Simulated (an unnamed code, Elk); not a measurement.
## Do two all-electron codes agree on InSb?

```
In Sb
1.0
     2.91900    0.00000    0.00000
     0.00000    5.61800    0.00000
     0.00000    0.00000    3.06600
In Sb
1 1
Direct
  0.00000 0.00000 0.00000
  0.00000 0.50000 0.75000
```

Atom numbers follow the list: In1, Sb2.

The geometry is COD entry 1540804, unchecked; take it as a test cell. Its inner coordinates are ideal values, not refined ones.

No spin–orbit coupling, which matters for the heavy atoms here.

Methods: DFT, PBE, all-electron LAPW, scalar-relativistic (unnamed code); DFT, PBE, all-electron APW+lo, Dirac cores, scalar-relativistic bands (Elk 11.2.3 with local patches).

For LAPW: a Γ-centred 14×7×13 k mesh, Fermi–Dirac smearing of 0.08 eV, basis error target 1 meV/atom, no spin polarisation. Elk uses a Γ-centred 10×5×9 k mesh, Fermi–Dirac smearing of 0.0272 eV, R·Kmax = 8 on the mean sphere radius, lmax = 10.

Levels are in eV from the Fermi level of each run, named by the unnamed code's filling and matched by band index.

```json
{"quantity": "third level below zero at U (0.500, 0.000, 0.500)", "unnamed code": "-6.142", "Elk": "-6.143", "difference": "-0.001"}
{"quantity": "highest filled level at U (0.500, 0.000, 0.500)", "unnamed code": "-3.308", "Elk": "-3.320", "difference": "-0.012"}
{"quantity": "lowest empty level at U (0.500, 0.000, 0.500)", "unnamed code": "0.045", "Elk": "0.040", "difference": "-0.005"}
{"quantity": "third empty level at U (0.500, 0.000, 0.500)", "unnamed code": "1.436", "Elk": "1.397", "difference": "-0.039"}
{"quantity": "third level below zero at X (0.500, 0.000, 0.000)", "unnamed code": "-2.604", "Elk": "-2.616", "difference": "-0.012"}
{"quantity": "highest filled level at X (0.500, 0.000, 0.000)", "unnamed code": "-1.532", "Elk": "-1.577", "difference": "-0.045"}
{"quantity": "lowest empty level at X (0.500, 0.000, 0.000)", "unnamed code": "2.947", "Elk": "2.934", "difference": "-0.013"}
{"quantity": "third level below zero at Γ (0.000, 0.000, 0.000)", "unnamed code": "-12.506", "Elk": "-12.513", "difference": "-0.007"}
{"quantity": "highest filled level at Γ (0.000, 0.000, 0.000)", "unnamed code": "-5.345", "Elk": "-5.358", "difference": "-0.013"}
{"quantity": "lowest empty level at Γ (0.000, 0.000, 0.000)", "unnamed code": "3.679", "Elk": "3.690", "difference": "+0.011"}
{"quantity": "third empty level at Γ (0.000, 0.000, 0.000)", "unnamed code": "6.413", "Elk": "6.410", "difference": "-0.003"}
```

(1) How closely do the listed levels (all under 8 eV) agree, and where least?

Results:

(1) On average within 15 meV; the largest difference is 45 meV, for the highest filled level at X (0.500, 0.000, 0.000). Mesh, smearing or basis can differ between the runs, so the differences give a measure of numerical error and don't rank the programs.

Wall times with 2 atoms in the input: unnamed code, 2.2 min, on one thread (processor not recorded). The unnamed code was a development build.
